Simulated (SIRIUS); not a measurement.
# LuP (Fm-3m) in SIRIUS: notebook, part 2 of 3

SIRIUS 7.12.0.

### 3 Equation of state, PBE, 20.22 Å³/atom (volume scaled by 0.96)

Input file sirius.json:

```json
{
  "control": {
    "processing_unit": "cpu",
    "std_evp_solver_name": "lapack",
    "gen_evp_solver_name": "lapack",
    "verbosity": 2,
    "print_forces": false,
    "ortho_rf": true,
    "use_second_variation": true,
    "rmt_max": 3.0,
    "num_bands_to_print": 24,
    "save_wf": true
  },
  "parameters": {
    "electronic_structure_method": "full_potential_lapwlo",
    "xc_functionals": ["XC_GGA_X_PBE", "XC_GGA_C_PBE"],
    "core_relativity": "dirac",
    "valence_relativity": "iora",
    "num_fv_states": 26,
    "smearing": "gaussian",
    "smearing_width": 0.0018374661,
    "pw_cutoff": 20,
    "gk_cutoff": 3.51,
    "lmax_apw": 11,
    "lmax_rho": 8,
    "lmax_pot": 8,
    "num_mag_dims": 0,
    "auto_rmt": 0,
    "ngridk": [8, 8, 8],
    "shiftk": [0, 0, 0],
    "num_dft_iter": 80,
    "energy_tol": 1e-07,
    "density_tol": 1e-05,
    "use_symmetry": true
  },
  "settings": {"tol_ne": 1e-10},
  "iterative_solver": {"type": "exact"},
  "mixer": {"type": "anderson", "beta": 0.5, "max_history": 8},
  "unit_cell": {
    "lattice_vectors": [[0.0, 5.1486164808, 5.1486164808], [5.1486164808, 0.0, 5.1486164808], [5.1486164808, 5.1486164808, 0.0]],
    "atom_types": ["Lu", "P"],
    "atom_files": {"Lu": "Lu.json", "P": "P.json"},
    "atoms": {"Lu": [[0.0, 0.0, 0.0]], "P": [[0.5, 0.5, 0.5]]}
  }
}
```

Input file Lu.json:

```json
{
  "name": "lutetium",
  "symbol": "Lu",
  "number": 71,
  "mass": 174.9668,
  "rmin": 1e-06,
  "rmt": 2.65,
  "nrmt": 800,
  "rinf": 19.67,
  "core": "1s2s2p3s3p3d4s4p4d",
  "valence": [
    {"basis": [{"enu": 0.03, "dme": 0, "n": 0, "auto": 0}, {"enu": 0.03, "dme": 1, "n": 0, "auto": 0}]},
    {"l": 0, "n": 1, "basis": [{"enu": 0.1276, "dme": 0, "n": 0, "auto": 0}]},
    {"l": 1, "n": 2, "basis": [{"enu": 0.13, "dme": 0, "n": 0, "auto": 0}]},
    {"l": 2, "n": 3, "basis": [{"enu": 0.13, "dme": 0, "n": 0, "auto": 0}]},
    {"l": 3, "n": 4, "basis": [{"enu": 0.0321, "dme": 0, "n": 0, "auto": 0}]},
    {"l": 4, "n": 5, "basis": [{"enu": 0.13, "dme": 0, "n": 0, "auto": 0}]}
  ],
  "lo": [
    {
      "l": 0,
      "basis": [{"enu": 0.1276, "dme": 0, "n": 0, "auto": 0}, {"enu": 0.1276, "dme": 1, "n": 0, "auto": 0}]
    },
    {
      "l": 0,
      "basis": [{"enu": -2.037, "dme": 0, "n": 5, "auto": 1}, {"enu": -2.037, "dme": 1, "n": 5, "auto": 1}]
    },
    {
      "l": 0,
      "basis": [{"enu": -2.037, "dme": 1, "n": 5, "auto": 1}, {"enu": 0.1276, "dme": 0, "n": 0, "auto": 0}]
    },
    {"l": 1, "basis": [{"enu": 0.13, "dme": 0, "n": 0, "auto": 0}, {"enu": 0.13, "dme": 1, "n": 0, "auto": 0}]},
    {
      "l": 1,
      "basis": [{"enu": -0.9641, "dme": 0, "n": 5, "auto": 1}, {"enu": -0.9641, "dme": 1, "n": 5, "auto": 1}]
    },
    {
      "l": 1,
      "basis": [{"enu": -0.9641, "dme": 1, "n": 5, "auto": 1}, {"enu": 0.13, "dme": 0, "n": 0, "auto": 0}]
    },
    {"l": 2, "basis": [{"enu": 0.13, "dme": 0, "n": 0, "auto": 0}, {"enu": 0.13, "dme": 1, "n": 0, "auto": 0}]},
    {
      "l": 3,
      "basis": [{"enu": 0.0321, "dme": 0, "n": 0, "auto": 0}, {"enu": 0.0321, "dme": 1, "n": 0, "auto": 0}]
    },
    {"l": 4, "basis": [{"enu": 0.13, "dme": 0, "n": 0, "auto": 0}, {"enu": 0.13, "dme": 1, "n": 0, "auto": 0}]}
  ],
  "free_atom": [... radial grid and density of the free atom, the start of the SCF ...]
}
```

Input file P.json:

```json
{
  "name": "phosphorus",
  "symbol": "P",
  "number": 15,
  "mass": 30.973762,
  "rmin": 1e-06,
  "rmt": 2.29,
  "nrmt": 800,
  "rinf": 15.16,
  "core": "1s",
  "valence": [
    {"basis": [{"enu": 0.03, "dme": 0, "n": 0, "auto": 0}, {"enu": 0.03, "dme": 1, "n": 0, "auto": 0}]},
    {"l": 0, "n": 1, "basis": [{"enu": 0.0255, "dme": 0, "n": 0, "auto": 0}]},
    {"l": 1, "n": 2, "basis": [{"enu": 0.13, "dme": 0, "n": 0, "auto": 0}]},
    {"l": 2, "n": 3, "basis": [{"enu": 0.13, "dme": 0, "n": 0, "auto": 0}]}
  ],
  "lo": [
    {
      "l": 0,
      "basis": [{"enu": 0.0255, "dme": 0, "n": 0, "auto": 0}, {"enu": 0.0255, "dme": 1, "n": 0, "auto": 0}]
    },
    {
      "l": 0,
      "basis": [{"enu": -6.0206, "dme": 0, "n": 2, "auto": 1}, {"enu": -6.0206, "dme": 1, "n": 2, "auto": 1}]
    },
    {"l": 1, "basis": [{"enu": 0.13, "dme": 0, "n": 0, "auto": 0}, {"enu": 0.13, "dme": 1, "n": 0, "auto": 0}]},
    {
      "l": 1,
      "basis": [{"enu": -4.2388, "dme": 0, "n": 2, "auto": 1}, {"enu": -4.2388, "dme": 1, "n": 2, "auto": 1}]
    },
    {
      "l": 1,
      "basis": [{"enu": -4.2388, "dme": 1, "n": 2, "auto": 1}, {"enu": 0.13, "dme": 0, "n": 0, "auto": 0}]
    },
    {"l": 2, "basis": [{"enu": 0.13, "dme": 0, "n": 0, "auto": 0}, {"enu": 0.13, "dme": 1, "n": 0, "auto": 0}]}
  ],
  "free_atom": [... radial grid and density of the free atom, the start of the SCF ...]
}
```

Input file sirius_start.json:

```json
{
  "control": {
    "processing_unit": "cpu",
    "std_evp_solver_name": "lapack",
    "gen_evp_solver_name": "lapack",
    "verbosity": 1,
    "print_forces": false,
    "ortho_rf": true,
    "use_second_variation": true,
    "rmt_max": 3.0,
    "num_bands_to_print": 24,
    "save_wf": false
  },
  "parameters": {
    "electronic_structure_method": "full_potential_lapwlo",
    "xc_functionals": ["XC_LDA_X", "XC_LDA_C_PW"],
    "core_relativity": "dirac",
    "valence_relativity": "iora",
    "num_fv_states": 26,
    "smearing": "fermi_dirac",
    "smearing_width": 0.0055123983,
    "pw_cutoff": 20,
    "gk_cutoff": 2.81,
    "lmax_apw": 11,
    "lmax_rho": 8,
    "lmax_pot": 8,
    "num_mag_dims": 0,
    "auto_rmt": 0,
    "ngridk": [3, 3, 3],
    "shiftk": [0, 0, 0],
    "num_dft_iter": 30,
    "energy_tol": 0.01,
    "density_tol": 0.05,
    "use_symmetry": true
  },
  "settings": {"tol_ne": 1e-10},
  "iterative_solver": {"type": "exact"},
  "mixer": {"type": "anderson", "beta": 0.5, "max_history": 8},
  "unit_cell": {
    "lattice_vectors": [[0.0, 5.1486164808, 5.1486164808], [5.1486164808, 0.0, 5.1486164808], [5.1486164808, 5.1486164808, 0.0]],
    "atom_types": ["Lu", "P"],
    "atom_files": {"Lu": "Lu.json", "P": "P.json"},
    "atoms": {"Lu": [[0.0, 0.0, 0.0]], "P": [[0.5, 0.5, 0.5]]}
  }
}
```

Potentials or basis: all-electron FP-LAPW, apw+lo lean.

Started as:

```console
> OMP_NUM_THREADS=1 sirius.scf --input=sirius_start.json --output=start.json
> OMP_NUM_THREADS=1 sirius.scf --input=sirius.json --output=output.json --task=1
```

Wall time 84 s (1 thread of Arm Neoverse V2, shared host); peak memory 0.43 GiB.

Results (log left out):

* Free energy: -406085.4051 eV
* Band gap on the k mesh: none (metal or under the smearing width)
* All electrons inside the program's atomic spheres: Lu 69.07; P 13.76 (radii Lu 2.65, P 2.29 bohr)

Caveat: the basis is light, so values aren't converged.

### 4 Equation of state, PBE, 20.65 Å³/atom (volume scaled by 0.98)

sirius.json: that of step 3 with these lines changed.

```diff
@@ -39,3 +39,3 @@
   "unit_cell": {
-    "lattice_vectors": [[0.0, 5.1486164808, 5.1486164808], [5.1486164808, 0.0, 5.1486164808], [5.1486164808, 5.1486164808, 0.0]],
+    "lattice_vectors": [[0.0, 5.1841253026, 5.1841253026], [5.1841253026, 0.0, 5.1841253026], [5.1841253026, 5.1841253026, 0.0]],
     "atom_types": ["Lu", "P"],
```

Lu.json is that of step 3.

P.json is that of step 3.

sirius_start.json: that of step 3 with these lines changed.

```diff
@@ -39,3 +39,3 @@
   "unit_cell": {
-    "lattice_vectors": [[0.0, 5.1486164808, 5.1486164808], [5.1486164808, 0.0, 5.1486164808], [5.1486164808, 5.1486164808, 0.0]],
+    "lattice_vectors": [[0.0, 5.1841253026, 5.1841253026], [5.1841253026, 0.0, 5.1841253026], [5.1841253026, 5.1841253026, 0.0]],
     "atom_types": ["Lu", "P"],
```

Started as:

```console
> OMP_NUM_THREADS=1 sirius.scf --input=sirius_start.json --output=start.json
> OMP_NUM_THREADS=1 sirius.scf --input=sirius.json --output=output.json --task=1
```

It took 1.8 min on 1 thread of Arm Neoverse V2, shared host; peak memory 0.43 GiB.

Results (log left out):

```yaml
Free_energy: -406085.4338 eV
Band_gap_on_the_k_mesh: none (metal or under the smearing width)
All_electrons_inside_the_program's_atomic_spheres: Lu 69.03; P 13.75 (radii Lu 2.65, P 2.29 bohr)
```

Caveat: the basis is light, so values aren't converged.

### 5 Equation of state, PBE, 21.07 Å³/atom

sirius.json: that of step 4 with these lines changed.

```diff
@@ -39,3 +39,3 @@
   "unit_cell": {
-    "lattice_vectors": [[0.0, 5.1841253026, 5.1841253026], [5.1841253026, 0.0, 5.1841253026], [5.1841253026, 5.1841253026, 0.0]],
+    "lattice_vectors": [[0.0, 5.2191542389, 5.2191542389], [5.2191542389, 0.0, 5.2191542389], [5.2191542389, 5.2191542389, 0.0]],
     "atom_types": ["Lu", "P"],
```

Input file Lu.json:

```json
{
  "name": "lutetium",
  "symbol": "Lu",
  "number": 71,
  "mass": 174.9668,
  "rmin": 1e-06,
  "rmt": 2.65,
  "nrmt": 800,
  "rinf": 19.67,
  "core": "1s2s2p3s3p3d4s4p4d",
  "valence": [
    {"basis": [{"enu": 0.05, "dme": 0, "n": 0, "auto": 0}, {"enu": 0.05, "dme": 1, "n": 0, "auto": 0}]},
    {"l": 0, "n": 1, "basis": [{"enu": 0.1477, "dme": 0, "n": 0, "auto": 0}]},
    {"l": 1, "n": 2, "basis": [{"enu": 0.15, "dme": 0, "n": 0, "auto": 0}]},
    {"l": 2, "n": 3, "basis": [{"enu": 0.15, "dme": 0, "n": 0, "auto": 0}]},
    {"l": 3, "n": 4, "basis": [{"enu": 0.052, "dme": 0, "n": 0, "auto": 0}]},
    {"l": 4, "n": 5, "basis": [{"enu": 0.15, "dme": 0, "n": 0, "auto": 0}]}
  ],
  "lo": [
    {
      "l": 0,
      "basis": [{"enu": 0.1477, "dme": 0, "n": 0, "auto": 0}, {"enu": 0.1477, "dme": 1, "n": 0, "auto": 0}]
    },
    {
      "l": 0,
      "basis": [{"enu": -2.017, "dme": 0, "n": 5, "auto": 1}, {"enu": -2.017, "dme": 1, "n": 5, "auto": 1}]
    },
    {
      "l": 0,
      "basis": [{"enu": -2.017, "dme": 1, "n": 5, "auto": 1}, {"enu": 0.1477, "dme": 0, "n": 0, "auto": 0}]
    },
    {"l": 1, "basis": [{"enu": 0.15, "dme": 0, "n": 0, "auto": 0}, {"enu": 0.15, "dme": 1, "n": 0, "auto": 0}]},
    {
      "l": 1,
      "basis": [{"enu": -0.9441, "dme": 0, "n": 5, "auto": 1}, {"enu": -0.9441, "dme": 1, "n": 5, "auto": 1}]
    },
    {
      "l": 1,
      "basis": [{"enu": -0.9441, "dme": 1, "n": 5, "auto": 1}, {"enu": 0.15, "dme": 0, "n": 0, "auto": 0}]
    },
    {"l": 2, "basis": [{"enu": 0.15, "dme": 0, "n": 0, "auto": 0}, {"enu": 0.15, "dme": 1, "n": 0, "auto": 0}]},
    {"l": 3, "basis": [{"enu": 0.052, "dme": 0, "n": 0, "auto": 0}, {"enu": 0.052, "dme": 1, "n": 0, "auto": 0}]},
    {"l": 4, "basis": [{"enu": 0.15, "dme": 0, "n": 0, "auto": 0}, {"enu": 0.15, "dme": 1, "n": 0, "auto": 0}]}
  ],
  "free_atom": [... radial grid and density of the free atom, the start of the SCF ...]
}
```

Input file P.json:

```json
{
  "name": "phosphorus",
  "symbol": "P",
  "number": 15,
  "mass": 30.973762,
  "rmin": 1e-06,
  "rmt": 2.29,
  "nrmt": 800,
  "rinf": 15.16,
  "core": "1s",
  "valence": [
    {"basis": [{"enu": 0.05, "dme": 0, "n": 0, "auto": 0}, {"enu": 0.05, "dme": 1, "n": 0, "auto": 0}]},
    {"l": 0, "n": 1, "basis": [{"enu": 0.0455, "dme": 0, "n": 0, "auto": 0}]},
    {"l": 1, "n": 2, "basis": [{"enu": 0.15, "dme": 0, "n": 0, "auto": 0}]},
    {"l": 2, "n": 3, "basis": [{"enu": 0.15, "dme": 0, "n": 0, "auto": 0}]}
  ],
  "lo": [
    {
      "l": 0,
      "basis": [{"enu": 0.0455, "dme": 0, "n": 0, "auto": 0}, {"enu": 0.0455, "dme": 1, "n": 0, "auto": 0}]
    },
    {
      "l": 0,
      "basis": [{"enu": -6.0006, "dme": 0, "n": 2, "auto": 1}, {"enu": -6.0006, "dme": 1, "n": 2, "auto": 1}]
    },
    {"l": 1, "basis": [{"enu": 0.15, "dme": 0, "n": 0, "auto": 0}, {"enu": 0.15, "dme": 1, "n": 0, "auto": 0}]},
    {
      "l": 1,
      "basis": [{"enu": -4.2188, "dme": 0, "n": 2, "auto": 1}, {"enu": -4.2188, "dme": 1, "n": 2, "auto": 1}]
    },
    {
      "l": 1,
      "basis": [{"enu": -4.2188, "dme": 1, "n": 2, "auto": 1}, {"enu": 0.15, "dme": 0, "n": 0, "auto": 0}]
    },
    {"l": 2, "basis": [{"enu": 0.15, "dme": 0, "n": 0, "auto": 0}, {"enu": 0.15, "dme": 1, "n": 0, "auto": 0}]}
  ],
  "free_atom": [... radial grid and density of the free atom, the start of the SCF ...]
}
```

sirius_start.json: that of step 4 with these lines changed.

```diff
@@ -39,3 +39,3 @@
   "unit_cell": {
-    "lattice_vectors": [[0.0, 5.1841253026, 5.1841253026], [5.1841253026, 0.0, 5.1841253026], [5.1841253026, 5.1841253026, 0.0]],
+    "lattice_vectors": [[0.0, 5.2191542389, 5.2191542389], [5.2191542389, 0.0, 5.2191542389], [5.2191542389, 5.2191542389, 0.0]],
     "atom_types": ["Lu", "P"],
```

Started as:

```console
> OMP_NUM_THREADS=1 sirius.scf --input=sirius_start.json --output=start.json
> OMP_NUM_THREADS=1 sirius.scf --input=sirius.json --output=output.json --task=1
```

Run time: 61 s. Hardware: 1 thread of Arm Neoverse V2, shared host; peak memory 0.43 GiB.

Results (log left out):

```yaml
Free_energy: -406085.4581 eV
Band_gap_on_the_k_mesh: none (metal or under the smearing width)
All_electrons_inside_the_program's_atomic_spheres: Lu 69.00; P 13.73 (radii Lu 2.65, P 2.29 bohr)
```

Caveat: the basis is light, so values aren't converged.

### 6 Equation of state, PBE, 21.49 Å³/atom (volume scaled by 1.02)

sirius.json: that of step 5 with these lines changed.

```diff
@@ -39,3 +39,3 @@
   "unit_cell": {
-    "lattice_vectors": [[0.0, 5.2191542389, 5.2191542389], [5.2191542389, 0.0, 5.2191542389], [5.2191542389, 5.2191542389, 0.0]],
+    "lattice_vectors": [[0.0, 5.2537191816, 5.2537191816], [5.2537191816, 0.0, 5.2537191816], [5.2537191816, 5.2537191816, 0.0]],
     "atom_types": ["Lu", "P"],
```

Input file Lu.json:

```json
{
  "name": "lutetium",
  "symbol": "Lu",
  "number": 71,
  "mass": 174.9668,
  "rmin": 1e-06,
  "rmt": 2.65,
  "nrmt": 800,
  "rinf": 19.67,
  "core": "1s2s2p3s3p3d4s4p4d",
  "valence": [
    {"basis": [{"enu": 0.04, "dme": 0, "n": 0, "auto": 0}, {"enu": 0.04, "dme": 1, "n": 0, "auto": 0}]},
    {"l": 0, "n": 1, "basis": [{"enu": 0.1376, "dme": 0, "n": 0, "auto": 0}]},
    {"l": 1, "n": 2, "basis": [{"enu": 0.14, "dme": 0, "n": 0, "auto": 0}]},
    {"l": 2, "n": 3, "basis": [{"enu": 0.14, "dme": 0, "n": 0, "auto": 0}]},
    {"l": 3, "n": 4, "basis": [{"enu": 0.042, "dme": 0, "n": 0, "auto": 0}]},
    {"l": 4, "n": 5, "basis": [{"enu": 0.14, "dme": 0, "n": 0, "auto": 0}]}
  ],
  "lo": [
    {
      "l": 0,
      "basis": [{"enu": 0.1376, "dme": 0, "n": 0, "auto": 0}, {"enu": 0.1376, "dme": 1, "n": 0, "auto": 0}]
    },
    {
      "l": 0,
      "basis": [{"enu": -2.027, "dme": 0, "n": 5, "auto": 1}, {"enu": -2.027, "dme": 1, "n": 5, "auto": 1}]
    },
    {
      "l": 0,
      "basis": [{"enu": -2.027, "dme": 1, "n": 5, "auto": 1}, {"enu": 0.1376, "dme": 0, "n": 0, "auto": 0}]
    },
    {"l": 1, "basis": [{"enu": 0.14, "dme": 0, "n": 0, "auto": 0}, {"enu": 0.14, "dme": 1, "n": 0, "auto": 0}]},
    {
      "l": 1,
      "basis": [{"enu": -0.9541, "dme": 0, "n": 5, "auto": 1}, {"enu": -0.9541, "dme": 1, "n": 5, "auto": 1}]
    },
    {
      "l": 1,
      "basis": [{"enu": -0.9541, "dme": 1, "n": 5, "auto": 1}, {"enu": 0.14, "dme": 0, "n": 0, "auto": 0}]
    },
    {"l": 2, "basis": [{"enu": 0.14, "dme": 0, "n": 0, "auto": 0}, {"enu": 0.14, "dme": 1, "n": 0, "auto": 0}]},
    {"l": 3, "basis": [{"enu": 0.042, "dme": 0, "n": 0, "auto": 0}, {"enu": 0.042, "dme": 1, "n": 0, "auto": 0}]},
    {"l": 4, "basis": [{"enu": 0.14, "dme": 0, "n": 0, "auto": 0}, {"enu": 0.14, "dme": 1, "n": 0, "auto": 0}]}
  ],
  "free_atom": [... radial grid and density of the free atom, the start of the SCF ...]
}
```

Input file P.json:

```json
{
  "name": "phosphorus",
  "symbol": "P",
  "number": 15,
  "mass": 30.973762,
  "rmin": 1e-06,
  "rmt": 2.29,
  "nrmt": 800,
  "rinf": 15.16,
  "core": "1s",
  "valence": [
    {"basis": [{"enu": 0.04, "dme": 0, "n": 0, "auto": 0}, {"enu": 0.04, "dme": 1, "n": 0, "auto": 0}]},
    {"l": 0, "n": 1, "basis": [{"enu": 0.0355, "dme": 0, "n": 0, "auto": 0}]},
    {"l": 1, "n": 2, "basis": [{"enu": 0.14, "dme": 0, "n": 0, "auto": 0}]},
    {"l": 2, "n": 3, "basis": [{"enu": 0.14, "dme": 0, "n": 0, "auto": 0}]}
  ],
  "lo": [
    {
      "l": 0,
      "basis": [{"enu": 0.0355, "dme": 0, "n": 0, "auto": 0}, {"enu": 0.0355, "dme": 1, "n": 0, "auto": 0}]
    },
    {
      "l": 0,
      "basis": [{"enu": -6.0106, "dme": 0, "n": 2, "auto": 1}, {"enu": -6.0106, "dme": 1, "n": 2, "auto": 1}]
    },
    {"l": 1, "basis": [{"enu": 0.14, "dme": 0, "n": 0, "auto": 0}, {"enu": 0.14, "dme": 1, "n": 0, "auto": 0}]},
    {
      "l": 1,
      "basis": [{"enu": -4.2288, "dme": 0, "n": 2, "auto": 1}, {"enu": -4.2288, "dme": 1, "n": 2, "auto": 1}]
    },
    {
      "l": 1,
      "basis": [{"enu": -4.2288, "dme": 1, "n": 2, "auto": 1}, {"enu": 0.14, "dme": 0, "n": 0, "auto": 0}]
    },
    {"l": 2, "basis": [{"enu": 0.14, "dme": 0, "n": 0, "auto": 0}, {"enu": 0.14, "dme": 1, "n": 0, "auto": 0}]}
  ],
  "free_atom": [... radial grid and density of the free atom, the start of the SCF ...]
}
```

sirius_start.json: that of step 5 with these lines changed.

```diff
@@ -39,3 +39,3 @@
   "unit_cell": {
-    "lattice_vectors": [[0.0, 5.2191542389, 5.2191542389], [5.2191542389, 0.0, 5.2191542389], [5.2191542389, 5.2191542389, 0.0]],
+    "lattice_vectors": [[0.0, 5.2537191816, 5.2537191816], [5.2537191816, 0.0, 5.2537191816], [5.2537191816, 5.2537191816, 0.0]],
     "atom_types": ["Lu", "P"],
```

Potentials or basis: all-electron FP-LAPW, apw+lo lean.

Started as:

```console
> OMP_NUM_THREADS=1 sirius.scf --input=sirius_start.json --output=start.json
> OMP_NUM_THREADS=1 sirius.scf --input=sirius.json --output=output.json --task=1
```

It took 60 s on 1 thread of Arm Neoverse V2, shared host; peak memory 0.44 GiB.

Results (log left out):

```
Free energy                                       : -406085.4543 eV
Band gap on the k mesh                            : none (metal or under the smearing width)
All electrons inside the program's atomic spheres : Lu 68.97; P 13.71 (radii Lu 2.65, P 2.29 bohr)
```

Caveat: the basis is light, so values aren't converged.

(Continued in part 3 of 3.)
